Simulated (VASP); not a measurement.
A run of VASP 6.6.1:

Contents of INCAR:

```
ALGO     = Normal         # electronic algorithm
EDIFF    = 1E-6           # SCF threshold, eV
EDIFFG   = -0.01          # ionic threshold
ENCUT    = 600            # plane-wave cutoff, eV
GGA      = PS             # functional
IBRION   = 2              # ionic algorithm
ISIF     = 3              # what is computed and relaxed
ISMEAR   = 0              # smearing method
KPAR     = 4            
LASPH    = T              # aspherical terms in the spheres
LCHARG   = F              # write CHGCAR
LREAL    = F              # projectors in reciprocal space
LWAVE    = F              # write WAVECAR
NELM     = 80             # most SCF steps
NSW      = 90             # ionic steps
PREC     = Accurate       # precision mode
SIGMA    = 0.03           # smearing width, eV
```

Contents of KPOINTS:

```
k-points
0
Gamma
  8 8 8
```

File POSCAR:

```
CdAs2
1.0
   -4.0190588514      4.0190588514      2.3628173524
    4.0190588514     -4.0190588514      2.3628173524
    4.0190588514      4.0190588514     -2.3628173524
Cd As
2 4
Direct
    0.7500000000      0.2500000000      0.5000000000
    0.0000000000      0.0000000000      0.0000000000
    0.3750000000      0.5632930800      0.6882930800
    0.3132930800      0.1250000000      0.6882930800
    0.8750000000      0.6867069200      0.3117069200
    0.4367069200      0.6250000000      0.3117069200
```

Potentials or basis: VASP PAW PBE potentials, release 64 (Cd, As).

Run with:

```sh
$ cat potpaw_PBE.64/Cd/POTCAR potpaw_PBE.64/As/POTCAR > POTCAR
$ mpirun -np 4 vasp_std > vasp.out
```

Hardware: 4 MPI ranks on Intel(R) Xeon(R) Platinum 8375C CPU @ 2.90GHz (Ice Lake) (shared host).

**Question.** How long does it take, and how much memory?

**Answer.** Run time: 10 min on 4 MPI ranks on Intel(R) Xeon(R) Platinum 8375C CPU @ 2.90GHz (Ice Lake) (shared host), peak memory 0.54 GiB a rank. Counts: scf iterations 63, k points 59, ion steps 9.
